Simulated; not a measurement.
**Property card for ZnPt3**

Level of theory: DFT PBEsol, scalar-relativistic, plane waves, PAW.

Cutoff 420 eV; k points 12×12×12 on the computed 4-atom cell (Γ-centred); Gaussian smearing, width 0.10 eV; no spin polarisation.

The structure is relaxed at this level of theory with its symmetry kept. Whether it is the stable form of this composition wasn't checked.

```cif
data_structure
_symmetry_space_group_name_H-M 'P 1'
_symmetry_Int_Tables_number 1
_cell_length_a 3.8747
_cell_length_b 3.8747
_cell_length_c 3.8747
_cell_angle_alpha 90.000
_cell_angle_beta 90.000
_cell_angle_gamma 90.000
_cell_volume 58.17
loop_
_atom_site_label
_atom_site_type_symbol
_atom_site_fract_x
_atom_site_fract_y
_atom_site_fract_z
_atom_site_occupancy
Zn1 Zn 0.00000 0.00000 0.00000 1
Pt1 Pt 0.00000 0.50000 0.50000 1
Pt2 Pt 0.50000 0.00000 0.50000 1
Pt3 Pt 0.50000 0.50000 0.00000 1
```

```
Space group                                                       : Pm-3m (No. 221)
Volume per atom                                                   : 14.54 Å³
Formation energy from the elements' standard states (uncorrected) : -0.322 eV/atom
Kohn–Sham band gap                                                : none (metal)
Density of states at the Fermi level                              : 3.78 states/eV per cell
Löwdin character within 0.5 eV of the Fermi level                 : Pt 5d 77 %, Zn 4s 8 %, unprojected 7 %
Bulk modulus                                                      : 246 GPa
Its pressure derivative                                           : 5.3
Bader charges (e)                                                 : Zn (1 in the cell) 0.75, Pt (3 in the cell) -0.25
```

Spin-orbit coupling is left out, which matters for the bands of heavy elements.

Cost: 11 of the runs behind this took 0.83 to 86 s of wall time each (median 9.6 s), on 1 to 4 threads of Arm Neoverse N1 or Arm Neoverse V2 (where recorded). Of these: PBEsol single point (8 runs), 9.2 to 57 s each on one thread; PBEsol cell relaxation, 86 s on one thread. Launch command of the longest: `dft run input.yaml --threads 1 --pin off --max-ram 3072MiB --backend cpu --events-out ev --progress --plain --runs-dir out`. This isn't a like-for-like benchmark. Some hosts were shared with other jobs. The program was a development build.
